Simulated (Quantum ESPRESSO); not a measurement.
# HgS (Metacinnabar) in Quantum ESPRESSO: convergence with SCF threshold

Input of the first run (SCF threshold 0.001 Ry); the others differ in this setting and in those tied to it:

pw.in

```
&CONTROL
  calculation = 'scf'
  prefix = 'pwscf'
  outdir = './tmp'
  pseudo_dir = './pseudo'
  tprnfor = .true.
  tstress = .true.
  disk_io = 'nowf'
/
&SYSTEM
  ibrav = 0
  nat = 2
  ntyp = 2
  ecutwfc = 90
  nbnd = 20
  occupations = 'smearing'
  smearing = 'mp'
  degauss = 0.00999582
/
&ELECTRONS
  conv_thr = 0.001
  electron_maxstep = 120
  mixing_beta = 0.5
/
ATOMIC_SPECIES
Hg   200.5920 Hg.upf
S     32.0600 S.upf
CELL_PARAMETERS angstrom
   0.0000000000    2.9258500000    2.9258500000
   2.9258500000    0.0000000000    2.9258500000
   2.9258500000    2.9258500000    0.0000000000
ATOMIC_POSITIONS crystal
Hg     0.0145500000   -0.0431410000   -0.0251970000
S      0.7537400000    0.7655010000    0.7265950000
K_POINTS automatic
6 6 6 0 0 0
```

Potentials or basis: PseudoDojo 0.5 SR PBE standard.

Run with:

```console
$ OMP_NUM_THREADS=1 pw.x -in pw.in > pw.out
```

The cell isn't the ideal one: atoms moved at random, drawn with an rms of 0.15 Å.

Hardware: 1 thread of Arm Neoverse V1 (shared host).

| SCF threshold | energy less the tightest run, at zero smearing (meV/atom) | pressure (GPa) | largest force (eV/Å) | SCF cycles | CPU time (s) | peak memory (GiB) |
| --- | --- | --- | --- | --- | --- | --- |
| 0.001 Ry | 0.52 | 7.04 | 0.847 | 3 | 81 | 0.25 |
| 0.0001 Ry | 0.04 | 4.48 | 0.845 | 4 | 97 | 0.25 |
| 1e-05 Ry | 0.00 | 5.20 | 0.834 | 5 | 110 | 0.25 |
| 1e-06 Ry | 0.00 | 5.22 | 0.838 | 6 | 130 | 0.25 |
| 1e-07 Ry | 0.00 | 5.22 | 0.838 | 6 | 130 | 0.25 |
| 1e-08 Ry | 0.00 | 5.25 | 0.837 | 7 | 140 | 0.25 |
| 1e-10 Ry | 0.00 | 5.25 | 0.837 | 9 | 180 | 0.25 |
| 1e-12 Ry | 0.00 | 5.25 | 0.837 | 10 | 190 | 0.25 |

Against the tightest run, the energy stays within 1 meV/atom from 0.001 Ry on; the pressure stays within 0.1 GPa from 1e-05 Ry on; the largest force stays within 0.005 eV/Å from 1e-05 Ry on. The tightest run that finished is the yardstick and may itself not be fully converged.

Caveat, for the tightest run too: this smearing can shift energies of a crystal with a gap.

The version of Quantum ESPRESSO was 7.5.
